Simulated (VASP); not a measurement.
# Si3N4 (P31c) in VASP: notebook

One crystal, Si3N4, is run at these levels: PBE; tasks: electric field gradients.

Program: VASP 6.6.1. These are calculated values, not measurements. Logs are shortened: lines on timing, memory, paths and dates and some standing lists are left out, and cuts for length are marked.

## (1) The structure

Symmetry: P31c, No. 159, trigonal system. Conventional cell: a = 7.766 Å, b = 7.766 Å, c = 5.630 Å, α = 90.00°, β = 90.00°, γ = 120.00°. Around Si (site symmetry 1) lie 4 N at 1.69 to 1.76 Å. Si (site symmetry 1) has 4 N at 1.68 to 1.79 Å as nearest neighbours. Around N (site symmetry 3) lie 3 Si at 1.75 Å. Around N (site symmetry 3) lie 3 Si at 1.75 Å. N (site symmetry 1) has 3 Si at 1.69 to 1.76 Å as nearest neighbours. Around N (site symmetry 1) lie 3 Si at 1.68 to 1.79 Å.

Measurements of this composition are mostly on another form, of space group No. 176.

## (2) Electric field gradients, PBE

INCAR

```
PREC = Accurate
ENCUT = 520
EDIFF = 1E-8
ISMEAR = -1
SIGMA = 0.02
LREAL = Auto
LASPH = T
NELM = 80
ALGO = Normal
ISIF = 2
LWAVE = F
LCHARG = F
GGA = PE
LEFG = T
NBANDS = 84
```

KPOINTS

```
Automatic mesh
0
Gamma
  4 4 5
```

POSCAR

```
Si3N4
1.0
    7.7660000000      0.0000000000      0.0000000000
   -3.8830000000      6.7255532858      0.0000000000
    0.0000000000      0.0000000000      5.6297000000
Si N
12 16
Direct
    0.0781000000      0.5071000000      0.6764000000
    0.4929000000      0.5710000000      0.6764000000
    0.4290000000      0.9219000000      0.6764000000
    0.5071000000      0.0781000000      0.1764000000
    0.5710000000      0.4929000000      0.1764000000
    0.9219000000      0.4290000000      0.1764000000
    0.2530000000      0.1679000000      0.4600000000
    0.8321000000      0.0851000000      0.4600000000
    0.9149000000      0.7470000000      0.4600000000
    0.1679000000      0.2530000000      0.9600000000
    0.0851000000      0.8321000000      0.9600000000
    0.7470000000      0.9149000000      0.9600000000
    0.0000000000      0.0000000000      0.5000000000
    0.0000000000      0.0000000000      0.0000000000
    0.3333333333      0.6666666667      0.6300000000
    0.6666666667      0.3333333333      0.1300000000
    0.6530000000      0.6115000000      0.4525000000
    0.3885000000      0.0415000000      0.4525000000
    0.9585000000      0.3470000000      0.4525000000
    0.6115000000      0.6530000000      0.9525000000
    0.0415000000      0.3885000000      0.9525000000
    0.3470000000      0.9585000000      0.9525000000
    0.3160000000      0.3191000000      0.7205000000
    0.6809000000      0.9969000000      0.7205000000
    0.0031000000      0.6840000000      0.7205000000
    0.3191000000      0.3160000000      0.2205000000
    0.9969000000      0.6809000000      0.2205000000
    0.6840000000      0.0031000000      0.2205000000
```

Potentials or basis: VASP PAW PBE potentials, release 64 (Si, N).

The run is started by

```console
$ cat potpaw_PBE.64/Si/POTCAR potpaw_PBE.64/N/POTCAR > POTCAR
$ mpirun -np 1 vasp_std > vasp.out
```

OUTCAR:

```text
PREC = Accurate
   ENCUT = 520
   EDIFF = 1E-8
   ISMEAR = -1
   LREAL = Auto
   LASPH = T
   NELM = 80
   ISIF = 2
   GGA = PE

 ion  position               nearest neighbor table
   1  0.078  0.507  0.676-  19 1.69  15 1.75  21 1.76  25 1.76  10 2.88  11 2.96   9 2.99   2 3.00
                             3 3.00   6 3.00   6 3.00   8 3.10
   2  0.493  0.571  0.676-  17 1.69  15 1.75  20 1.76  23 1.76  12 2.88  10 2.96   7 2.99   1 3.00
                             3 3.00   5 3.00   5 3.00   9 3.10
   3  0.429  0.922  0.676-  18 1.69  15 1.75  22 1.76  24 1.76  11 2.88  12 2.96   8 2.99   2 3.00
                             1 3.00   4 3.00   4 3.00   7 3.10
   4  0.507  0.078  0.176-  22 1.69  16 1.75  18 1.76  28 1.76   7 2.88   8 2.96  12 2.99   6 3.00
                             5 3.00   3 3.00   3 3.00  11 3.10
   5  0.571  0.493  0.176-  20 1.69  16 1.75  17 1.76  26 1.76   9 2.88   7 2.96  10 2.99   6 3.00
                             4 3.00   2 3.00   2 3.00  12 3.10
   6  0.922  0.429  0.176-  21 1.69  16 1.75  19 1.76  27 1.76   8 2.88   9 2.96  11 2.99   5 3.00
                             4 3.00   1 3.00   1 3.00  10 3.10
   7  0.253  0.168  0.460-  26 1.68  13 1.75  18 1.76  23 1.79   4 2.88   5 2.96   2 2.99   8 3.00
                             9 3.00  10 3.04  10 3.04   3 3.10
   8  0.832  0.085  0.460-  28 1.68  13 1.75  19 1.76  24 1.79   6 2.88   4 2.96   3 2.99   7 3.00
                             9 3.00  12 3.04  12 3.04   1 3.10
   9  0.915  0.747  0.460-  27 1.68  13 1.75  17 1.76  25 1.79   5 2.88   6 2.96   1 2.99   8 3.00
[... 9 lines left out ...]
  15  0.333  0.667  0.630-   3 1.75   1 1.75   2 1.75
  16  0.667  0.333  0.130-   6 1.75   4 1.75   5 1.75
  17  0.653  0.611  0.453-   2 1.69   5 1.76   9 1.76
  18  0.389  0.041  0.453-   3 1.69   4 1.76   7 1.76
[... 8 lines left out ...]
  27  0.997  0.681  0.221-   9 1.68   6 1.76  11 1.79
  28  0.684  0.003  0.221-   8 1.68   4 1.76  12 1.79

  LATTYP: Found a hexagonal cell.
 ALAT       =     7.7660000000
 C/A-ratio  =     0.7249163018

  Lattice vectors:

 A1 = (   7.7660000000,   0.0000000000,   0.0000000000)
 A2 = (  -3.8830000000,   6.7255532858,   0.0000000000)
 A3 = (   0.0000000000,   0.0000000000,   5.6297000000)

Analysis of symmetry for initial positions (statically):
=====================================================================
 Subroutine PRICEL returns:
 Original cell was already a primitive cell.

 Routine SETGRP: Setting up the symmetry group for a
 hexagonal supercell.

 Subroutine GETGRP returns: Found  6 space group operations
 (whereof  3 operations were pure point group operations)
 out of a pool of 24 trial point group operations.

The static configuration has the point symmetry C_3 .
 The point group associated with its full space group is C_3v.

Analysis of symmetry for dynamics (positions and initial velocities):
=====================================================================
 Subroutine PRICEL returns:
 Original cell was already a primitive cell.

 Routine SETGRP: Setting up the symmetry group for a
 hexagonal supercell.

 Subroutine GETGRP returns: Found  6 space group operations
 (whereof  3 operations were pure point group operations)
 out of a pool of 24 trial point group operations.

The dynamic configuration has the point symmetry C_3 .
 The point group associated with its full space group is C_3v.

 Subroutine INISYM returns: Found  6 space group operations
 (whereof  3 operations are pure point group operations),
 and found     1 'primitive' translations

----------------------------------------------------------------------------------------

                                     Primitive cell

  volume of cell :     294.0429

  direct lattice vectors                    reciprocal lattice vectors
     7.766000000  0.000000000  0.000000000     0.128766418  0.074343326  0.000000000
    -3.883000000  6.725553286  0.000000000     0.000000000  0.148686652  0.000000000
     0.000000000  0.000000000  5.629700000     0.000000000  0.000000000  0.177629359

  length of vectors
     7.766000000  7.766000000  5.629700000     0.148686652  0.148686652  0.177629359

  position of ions in fractional coordinates (direct lattice)
     0.078100000  0.507100000  0.676400000
     0.492900000  0.571000000  0.676400000
     0.429000000  0.921900000  0.676400000
     0.507100000  0.078100000  0.176400000
     0.571000000  0.492900000  0.176400000
[... 107 lines left out ...]
   ISTART =      0    job   : 0-new  1-cont  2-samecut
   ICHARG =      2    charge: 1-file 2-atom 10-const
   ISPIN  =      1    spin polarized calculation?
   LNONCOLLINEAR =      F non collinear calculations
   LSORBIT =      F    spin-orbit coupling
   LASPH  =      T    aspherical Exc in radial PAW
   ENCUT  =  520.0 eV  38.22 Ry    6.18 a.u.  14.44 14.44 10.47*2*pi/ulx,y,z
   NELM   =     80;   NELMIN=  2; NELMDL= -5     # of ELM steps
   EDIFF  = 0.1E-07   stopping-criterion for ELM
   LREAL  =      T    real-space projection
   EDIFFG = 0.1E-06   stopping-criterion for IOM
   NSW    =      0    number of steps for IOM
   IBRION =     -1    ionic relax: 0-MD 1-quasi-New 2-CG
   NFREE  =      0    steps in history (QN), initial steepest desc. (CG)
   ISIF   =      2    stress and relaxation
   ISYM   =      2    0-nonsym 1-usesym 2-fastsym
   POTIM  = 0.5000    time-step for ionic-motion
   TEBEG  =    0.0;   TEEND  =   0.0 temperature during run
   PSTRESS=    0.0 pullay stress
   NELECT =     128.0000    total number of electrons
   NUPDOWN=      -1.0000    fix difference up-down
   EMIN   =  10.00;   EMAX   =-10.00  energy-range for DOS
   EFERMI =   0.00;   METHOD = LEGACY
   ISMEAR =    -1;   SIGMA  =   0.02  broadening in eV -4-tet -1-fermi 0-gaus
   EFERMI_NEDOS =   21; number of points for ismear=-14 and -15
   IALGO  =     38    algorithm
   IMIX   =      4    mixing-type and parameters
     AMIX     =   0.40;   BMIX     =  1.00
     AMIX_MAG =   1.60;   BMIX_MAG =  1.00
  volume/ion in A,a.u.               =      10.50        70.87
  Fermi-wavevector in a.u.,A,eV,Ry     =   1.240722  2.344625 20.944699  1.539392
  Thomas-Fermi vector in A             =   2.375151
   LORBIT       =      0    0 simple, 1 ext, 2 COOP (PROOUT), +10 PAW based schemes
   GGA     = PE    functional components
   LHFCALC =     F    Hartree Fock is set to
   AEXX    =    0.0000 exact exchange contribution
   IVDW    =     0    specifies the selected vdW correction
   LEPSILON=     F    determine dielectric tensor
   LRPA    =     F    only Hartree local field effects (RPA)
 non-spin polarized calculation
  energy-cutoff  :      520.00
  volume of cell :      294.04
 maximum number of plane-waves:      7947
 NGX is ok and might be reduce to    60
   NGX = 29   NGY = 29   NGZ = 21

 number of electron     127.9999994 magnetization

 Free energy of the ion-electron system (eV)
  ---------------------------------------------------
  ext. energy  EPLUGINS =         0.00000000
  ---------------------------------------------------
  free energy    TOTEN  =      -228.05659353 eV

  energy without entropy =     -228.05659353  energy(sigma->0) =     -228.05659353

 E-fermi :   6.8418     XC(G=0): -10.7570

 val. band max:        6.3998017855   @ k =   0.5000   0.0000   0.0000
 cond. band min:      10.9714428242   @ k =   0.0000   0.0000   0.0000
 fundamental gap:      4.5716410387
 Fermi energy:         6.8417600135

 k-point     1 :       0.0000    0.0000    0.0000
  band No.  band energies     occupation
      1     -11.6221      2.00000
      2     -10.0750      2.00000
      3     -10.0750      2.00000
      4      -9.6794      2.00000
      5      -9.6794      2.00000
      6      -9.4742      2.00000
[... 1095 lines left out ...]
     75      13.2829      0.00000
     76      13.5185      0.00000
 [bands above 76 left out]

------------------------ aborting loop because EDIFF is reached ----------------------------------------

  FORCE on cell =-STRESS in cart. coord.  units (eV):
  Direction    XX          YY          ZZ          XY          YZ          ZX
  --------------------------------------------------------------------------------------
  -------------------------------------------------------------------------------------
  Total        5.2471057      5.2471057     13.2288362      0.0000000     -0.0000000      0.0000000
  in kB       28.5903673     28.5903673     72.0811265      0.0000000     -0.0000000      0.0000000
  external PRESSURE =      43.0872871 kB  Pullay stress =       0.0000000 kB

 VOLUME and BASIS-vectors are now :
 -----------------------------------------------------------------------------
  energy-cutoff  :      520.00
  volume of cell :      294.04
      direct lattice vectors                 reciprocal lattice vectors
     7.766000000  0.000000000  0.000000000     0.128766418  0.074343326  0.000000000
    -3.883000000  6.725553286  0.000000000     0.000000000  0.148686652  0.000000000
     0.000000000  0.000000000  5.629700000     0.000000000  0.000000000  0.177629359

 POSITION                                       TOTAL-FORCE (eV/Angst)
 -----------------------------------------------------------------------------------
     -1.36254      3.41053      3.80793         0.628758      1.409738      0.873093
      1.61067      3.84029      3.80793        -1.535248     -0.160349      0.873093
     -0.24812      6.20029      3.80793         0.906490     -1.249389      0.873093
      3.63488      0.52527      0.99308         0.906490      1.249389      0.873093
      2.52046      3.31503      0.99308         0.628758     -1.409738      0.873093
      5.49367      2.88526      0.99308        -1.535248      0.160349      0.873093
[... 20 lines left out ...]
      5.09799      4.57943      1.24135         0.741261      0.189271     -1.782740
      5.29991      0.02085      1.24135        -0.206717     -0.736587     -1.782740
 -----------------------------------------------------------------------------------
    total drift:                                0.000000      0.000000      0.011835

  FREE ENERGIE OF THE ION-ELECTRON SYSTEM (eV)
  ---------------------------------------------------
  free  energy   TOTEN  =      -228.0565935308 eV

  energy  without entropy=     -228.0565935308  energy(sigma->0) =     -228.05659353

 Electric field gradients (V/A^2)
---------------------------------------------------------------------
 ion       V_xx      V_yy      V_zz      V_xy      V_xz      V_yz
---------------------------------------------------------------------
   1      13.527    -7.147    -6.380   -14.761    -1.196   -17.491
   2     -14.762    21.142    -6.380    -1.572    15.746     7.710
   3      10.805    -4.425    -6.380    16.333   -14.550     9.782
   4      10.805    -4.425    -6.380   -16.333   -14.550    -9.782
   5      13.527    -7.147    -6.380    14.761    -1.196    17.491
   6     -14.762    21.142    -6.380     1.572    15.746    -7.710
[... 20 lines left out ...]
  27     -24.655    12.189    12.466   -16.353   -22.063    -7.570
  28      17.140   -29.607    12.466    -7.778     4.476    22.892
---------------------------------------------------------------------

 Electric field gradients after diagonalization (V/A^2)
 (convention: |V_zz| > |V_xx| > |V_yy|)
----------------------------------------------------------------------
 ion       V_xx      V_yy      V_zz     asymmetry (V_yy - V_xx)/ V_zz
----------------------------------------------------------------------
   1      23.353     4.249   -27.602       0.692
   2      23.353     4.249   -27.602       0.692
   3      23.353     4.249   -27.602       0.692
   4      23.353     4.249   -27.602       0.692
   5      23.353     4.249   -27.602       0.692
   6      23.353     4.249   -27.602       0.692
[... 20 lines left out ...]
  27      22.738    18.291   -41.029       0.108
  28      22.738    18.291   -41.029       0.108
----------------------------------------------------------------------

           NMR quadrupolar parameters

 Cq : quadrupolar parameter    Cq=e*Q*V_zz/h
 eta: asymmetry parameters     (V_yy - V_xx)/ V_zz
 Q  : nuclear electric quadrupole moment in mb (millibarn)
----------------------------------------------------------------------
 ion       Cq(MHz)       eta       Q (mb)
----------------------------------------------------------------------
   1      -0.067       0.692       1.000
   2      -0.067       0.692       1.000
   3      -0.067       0.692       1.000
   4      -0.067       0.692       1.000
   5      -0.067       0.692       1.000
   6      -0.067       0.692       1.000
[... 20 lines left out ...]
  27      -0.099       0.108       1.000
  28      -0.099       0.108       1.000
----------------------------------------------------------------------
```

Run time: 6.7 min. Hardware: 1 thread of Intel Xeon 6975P-C (Granite Rapids), shared host; peak memory 0.48 GiB.

Results:

| Item | Value |
| --- | --- |
| Free energy | -228.0566 eV |
| Pressure | 4.3 GPa |
| Largest force | 2.255 eV/Å |
| Band gap on the k mesh | 4.57 eV, indirect (least direct gap 4.60 eV) |

Forces in eV/Å, atoms in the order of the input:
```
Si   0.629  1.410  0.873
Si  -1.535 -0.160  0.873
Si   0.906 -1.249  0.873
Si   0.906  1.249  0.873
Si   0.629 -1.410  0.873
Si  -1.535  0.160  0.873
Si   0.121 -0.344  2.225
Si   0.237  0.277  2.225
Si  -0.359  0.067  2.225
Si  -0.359 -0.067  2.225
Si   0.121  0.344  2.225
Si   0.237 -0.277  2.225
N    0.000  0.000 -1.215
N    0.000  0.000 -1.215
N    0.000  0.000 -0.120
N    0.000  0.000 -0.120
N    1.128  0.455 -0.871
N   -0.958  0.749 -0.871
N   -0.170 -1.204 -0.871
N   -0.170  1.204 -0.871
N    1.128 -0.455 -0.871
N   -0.958 -0.749 -0.871
N    0.741 -0.189 -1.783
N   -0.207  0.737 -1.783
N   -0.535 -0.547 -1.783
N   -0.535  0.547 -1.783
N    0.741  0.189 -1.783
N   -0.207 -0.737 -1.783
```

Stress tensor (GPa, compression positive):
```
2.86 0.00 0.00
0.00 2.86 0.00
0.00 0.00 7.21
```

Electric field gradients, principal values (V/Å²):
| atom | Vxx | Vyy | Vzz |
| --- | --- | --- | --- |
| 1 Si | 4.249 | 23.353 | -27.602 |
| 2 Si | 4.249 | 23.353 | -27.602 |
| 3 Si | 4.249 | 23.353 | -27.602 |
| 4 Si | 4.249 | 23.353 | -27.602 |
| 5 Si | 4.249 | 23.353 | -27.602 |
| 6 Si | 4.249 | 23.353 | -27.602 |
| 7 Si | 6.787 | 20.274 | -27.061 |
| 8 Si | 6.787 | 20.274 | -27.061 |
| 9 Si | 6.787 | 20.274 | -27.061 |
| 10 Si | 6.787 | 20.274 | -27.061 |
| 11 Si | 6.787 | 20.274 | -27.061 |
| 12 Si | 6.787 | 20.274 | -27.061 |
| 13 N | 24.479 | 24.480 | -48.959 |
| 14 N | 24.479 | 24.480 | -48.959 |
| 15 N | 19.522 | 19.523 | -39.045 |
| 16 N | 19.522 | 19.523 | -39.045 |
| 17 N | 18.644 | 23.200 | -41.843 |
| 18 N | 18.644 | 23.200 | -41.844 |
| 19 N | 18.644 | 23.199 | -41.843 |
| 20 N | 18.644 | 23.200 | -41.843 |
| 21 N | 18.644 | 23.200 | -41.844 |
| 22 N | 18.644 | 23.199 | -41.843 |
| 23 N | 18.290 | 22.738 | -41.028 |
| 24 N | 18.291 | 22.738 | -41.029 |
| 25 N | 18.291 | 22.738 | -41.029 |
| 26 N | 18.290 | 22.738 | -41.028 |
| 27 N | 18.291 | 22.738 | -41.029 |
| 28 N | 18.291 | 22.738 | -41.029 |

Caveat: an odd mesh through Γ misses points on the zone boundary, where band edges often lie; forces of over 1 eV/Å show positions far from the minimum, so gaps and moduli don't describe the material at rest.

(Part 1 of 2 ends here.)
